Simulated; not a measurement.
**²⁵Mg nuclear quadrupole resonance in NaMgSO₄F**

Cell: a computed structure from the Materials Project (it need not be an observed phase), atoms as given.

```cif
data_NaMgSO4F
_symmetry_space_group_name_H-M 'C2/c'
_symmetry_Int_Tables_number 15
_cell_length_a 6.7726
_cell_length_b 8.6429
_cell_length_c 7.1866
_cell_angle_alpha 90.000
_cell_angle_beta 113.937
_cell_angle_gamma 90.000
loop_
_atom_site_label
_atom_site_type_symbol
_atom_site_symmetry_multiplicity
_atom_site_Wyckoff_symbol
_atom_site_fract_x
_atom_site_fract_y
_atom_site_fract_z
Na Na 4 e 0.5000 0.8308 0.2500
Mg Mg 4 a 0.0000 0.0000 0.0000
S S 4 e 0.5000 0.1784 0.2500
O7 O 8 f 0.5943 0.2774 0.1359
O11 O 8 f 0.3307 0.0761 0.1044
F F 4 e 0.5000 0.5778 0.2500
```

One atom of each set is listed; the run and its k-mesh use a cell of 16 atoms with edges of 5.49, 5.49, 7.19 Å.

Level of theory: DFT, PBE, plane waves and PAW, scalar-relativistic, 420 eV cutoff, Γ-centred 4×4×3 k-points, Fermi–Dirac smearing 0.02 eV.

²⁵Mg: I = 5/2, Q = 199.4 mb (year-2017 value). Static lattice, zero field.

(1) The simulated lines lie at 2.10, 3.44 MHz. What are |C_Q|, η and |V_zz| at Mg?

Results:

(1) For I = 5/2 and η = 0 the lines are 3|C_Q|/20 and twice that; η pulls their ratio below 2. Here |C_Q| = 11.9 MHz, η = 0.42 and |V_zz| = 2.46 × 10²¹ V/m². The calculation gives V_zz negative; the lines don't show the sign. The site has 2 F at 1.92 Å, 4 O at 2.14–2.16 Å.

The largest force is 0.3 eV/Å, so the atoms aren't at the calculated equilibrium and relaxing them would move these values.

The run took 23 s of wall time (23 s of CPU time) and 0.57 GiB at its peak, on 1 thread of Arm Neoverse V1 (aarch64; 8 cores open to the job, memory cap 2.5 GiB, no GPU), a shared host with a load of 0.4 a core.
